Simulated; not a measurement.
## MnBr2 (P-3m1)

All numbers are calculated (PBEsol+U, U_eff = 3.0 eV (Dudarev form) on Mn d, fully localised double counting, collinear spin, scalar-relativistic, 420 eV, PAW set soft_2 (made for PBE), 6×6×6 mesh, Gaussian smearing of 0.05 eV) with a plane-wave PAW code.

```yaml
crystal:
  lattice:
    - [3.82000, 0.00000, 0.00000]
    - [-1.91000, 3.30822, 6.19000]
    - [0.00000, 0.00000, 12.38000]
  atoms:
    - { symbol: Mn, position: [0.00000, 0.00000, 0.00000] }
    - { symbol: Br, position: [0.33333, 0.66667, 0.79167] }
    - { symbol: Br, position: [0.66667, 0.33333, 0.20833] }
    - { symbol: Mn, position: [0.00000, 0.00000, 0.50000] }
    - { symbol: Br, position: [0.33333, 0.66667, 0.29167] }
    - { symbol: Br, position: [0.66667, 0.33333, 0.70833] }
```

The structure is that of a cell as deposited in COD, unrelaxed. The cell shown is twice the primitive one, so that more magnetic patterns fit.

Cell and atoms stay fixed. Atoms count from 1 in the text and from 0 in parts of the program's output.

Two runs on this cell converged from different starts. The ends of their outputs, energies left out (λ are the eigenvalues of a shell's occupation matrix):

Run A:

```
Magnetization: 0.0000 μB (29.0000 up, 29.0000 down)
Absolute magnetization: 9.7284 μB (∫|ρ↑−ρ↓|, with the PAW one-centre terms)
Per-site moments (μB) at R_I (Å): [(4.50897, 1.11137), (-0.02116, 1.11137), (-0.02116, 1.11137), (-4.50897, 1.11137), (0.02116, 1.11137), (0.02116, 1.11137)]
Fermi energy:    6.186574 eV
--- Forces (eV/Å), atoms counted from 1 ---
  atom   1  Mn     0.00000000     0.00000000     0.00000000
  atom   2  Br    -0.00000037     0.01166191    -0.22690204
  atom   3  Br     0.00000037    -0.01166191     0.22690204
  atom   4  Mn     0.00000000     0.00000000     0.00000000
  atom   5  Br    -0.00000008     0.01166258    -0.22688984
  atom   6  Br     0.00000008    -0.01166258     0.22688984
--- Stress (GPa, compression-positive) ---
       -0.018474       0.000001      -0.000001
        0.000001      -0.053971       0.078690
       -0.000001       0.078690      -0.374207
  P = ⅓ Tr σ = -0.1489 GPa (-1.489 kbar)
--- Löwdin populations: 6 sites ---
  site symbol       q [e]    m [muB]
     0     Mn     13.8930     4.7294
     1     Br      7.4669    -0.0354
     2     Br      7.4669    -0.0354
     3     Mn     13.8930    -4.7294
     4     Br      7.4669     0.0354
     5     Br      7.4669     0.0354
--- Occupation matrices: 2 shells (run DFT+U table (all-electron-ortho-atomic); ε = 8.91e-4) ---
  Mn0 d_3D up     Tr n = 4.9882  λ = 0.997 0.997 0.998 0.998 0.998
  Mn0 d_3D dn     Tr n = 0.2916  λ = 0.023 0.024 0.024 0.110 0.111
  Mn3 d_3D up     Tr n = 0.2916  λ = 0.023 0.024 0.024 0.110 0.111
  Mn3 d_3D dn     Tr n = 4.9882  λ = 0.997 0.997 0.998 0.998 0.998
```

Run B:

```
Magnetization: 4.0000 μB (31.0000 up, 27.0000 down)
Absolute magnetization: 6.7106 μB (∫|ρ↑−ρ↓|, with the PAW one-centre terms)
Per-site moments (μB) at R_I (Å): [(4.51358, 1.11137), (0.05104, 1.11137), (0.05104, 1.11137), (-1.00967, 1.11137), (0.06158, 1.11137), (0.06158, 1.11137)]
Fermi energy:    5.557035 eV
--- Forces (eV/Å), atoms counted from 1 ---
  atom   1  Mn     0.00000000     0.00000000     0.00000000
  atom   2  Br     0.00000000     0.56617101    -0.90009552
  atom   3  Br     0.00000000    -0.56617101     0.90009552
  atom   4  Mn     0.00000000     0.00000000     0.00000000
  atom   5  Br     0.00000000    -0.32530607    -0.46475952
  atom   6  Br     0.00000000     0.32530607     0.46475952
--- Stress (GPa, compression-positive) ---
       -4.104648       0.000000       0.000000
        0.000000      -2.897902       0.800467
        0.000000       0.800304      -3.376682
  P = ⅓ Tr σ = -3.4597 GPa (-34.597 kbar)
--- Löwdin populations: 6 sites ---
  site symbol       q [e]    m [muB]
     0     Mn     13.8910     4.7347
     1     Br      7.3550     0.0768
     2     Br      7.3550     0.0768
     3     Mn     14.2052    -1.1135
     4     Br      7.4334     0.0990
     5     Br      7.4334     0.0990
--- Occupation matrices: 2 shells (run DFT+U table (all-electron-ortho-atomic); ε = 2.00e-2, under-converged) ---
  Mn0 d_3D up     Tr n = 4.9888  λ = 0.997 0.997 0.998 0.998 0.998
  Mn0 d_3D dn     Tr n = 0.2889  λ = 0.022 0.023 0.023 0.108 0.113
  Mn3 d_3D up     Tr n = 2.2573  λ = 0.026 0.090 0.161 0.989 0.992
  Mn3 d_3D dn     Tr n = 3.3556  λ = 0.163 0.213 0.990 0.995 0.995
```

Question: Which run lies higher in energy, by how much, and why?

Answer: Run B, by 483.5 meV/atom. Run B has a gap of 1.41 eV and a whole-number cell moment of 4 μB, as a collinear insulator must have; run A has 5 d electrons in filled orbitals, 5 of them unpaired, the high-spin filling, a gap of 3.18 eV. Run B kept 4 symmetry operations, run A 2. Flag on run B: possible saddle point, occupations loosely converged. The shells hold 5.45 electrons an ion in run B and 5.28 in run A with the same number of filled orbitals, so the difference is covalency, not valence. With J = 0 the Hubbard energy is (U/2) Σ λ(1 − λ), a penalty on fractional natural occupations. The sums Σ λ(1 − λ) over the cell's shells are 0.55 for run A and 0.86 for run B, which at U/2 = 1.50 eV give 0.83 and 1.29 eV per cell. Of the difference of 2.90 eV per cell, the Hubbard term gives 0.46 eV and all other terms 2.45 eV, so the Hubbard term itself makes little of it, though U shapes both states. The other terms are taken on each state's own density, so they aren't the result of a run without U.

Every start opposed the Mn moments, so their parallel order wasn't tried.

In the lower state the fixed cell carries forces up to 0.23 eV/Å; relaxing would change energies and could change the order of close states.

Run B started from: random orbitals: single harmonics, lower spin (4+1, 3+2 electrons), moments Mn1 3.00; Mn4 -1.00 μB, occupations held for 5 iterations. Run A started from: random orbitals: random mixtures, one electron more, moments Mn1 4.00; Mn4 -4.00 μB, occupations held for 12 iterations. At this level the cell was started in 6 ways. Run A holds the lowest state found for this cell, which doesn't make it the ground state. U wasn't fitted or computed for this material, so the results show what this U gives and needn't match the real solid. The program marks an occupation table as loosely converged. Gaps are Kohn–Sham gaps over the k-mesh alone and may be smaller between its points.

Time and hardware: 11 timed runs behind this (inputs of 6 atoms) took 20 to 84 s of wall time each (median 43 s), on 4 threads of Arm Neoverse V1. Launch command: `dft run input.yaml --threads 4 --pin off --max-ram 6144MiB --backend cpu --events-out ev --progress --plain --runs-dir out`. The hosts were shared with other jobs. The program was a development build.
